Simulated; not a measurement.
## NaNiO2: the effect of exact exchange

Crystal: NaNiO2.

```xyz
4
Lattice="1.4726 0.8502 5.1728 -1.4726 0.8502 5.1728 0.0000 -1.7004 5.1728" Properties=species:S:1:pos:R:3 pbc="T T T"
Ni    0.0000    0.0000    0.0000
Na    0.0000    0.0000    7.7593
O     0.0000    0.0000   11.3446
O     0.0000    0.0000    4.1740
```

Measurements of this composition are mostly on another form, of space group No. 12.

Alike in all runs:

```yaml
Program: an electronic-structure code
Task: single point
Functional: HSE06 form with a typed share of exact exchange
Potentials_or_basis: built-in PAW
Cutoff: "420 eV (not typed: the program's choice for these potentials)"
k_mesh: 5 × 5 × 5
Occupations: fermi-dirac, width 0.05 eV
Spin: collinear spin, ferromagnetic start
Starting_moments: "[1.0, 0.0, 0.0, 0.0] μB"
```

```csv
exact exchange,pressure (GPa),largest force (eV/Å)
0.05,?,?
0.1,3.5,0.08
0.15,2.6,0.11
0.2,2.0,0.11
```

**Question.** What does the run with exact exchange 0.05 give?

**Answer.** Pressure 4.5 GPa; largest force 0.02 eV/Å.

Worked out: A straight line through the other rows of the pressure, of slope -15 GPa per unit of exact exchange, extrapolates to 4.2 GPa, against the run's 4.5. A straight line through the other rows of the largest force, of slope 0.3 eV/Å per unit of exact exchange, extrapolates to 0.07 eV/Å, against the run's 0.02.

Caveats: all runs use coarse meshes; the magnetic or orbital state may not be the lowest; a cell with one magnetic atom can't hold antiferromagnetic order, which such compounds often take; the PAW data sets come from PBE, with cores solved anew for the run's functional, which leaves a small shift of forces and pressure; the thresholds are loose for stress.

Run times: 4 timed runs behind this (inputs of 4 atoms) took 24 to 30 s of wall time each, on 2 threads of Intel Xeon 6975P-C (Granite Rapids). Launch command: `dft run input.yaml --threads 2 --pin off --max-ram 5632MiB --backend cpu --events-out ev --progress --plain --runs-dir out`. The hosts were shared with other jobs. The program was a development build.
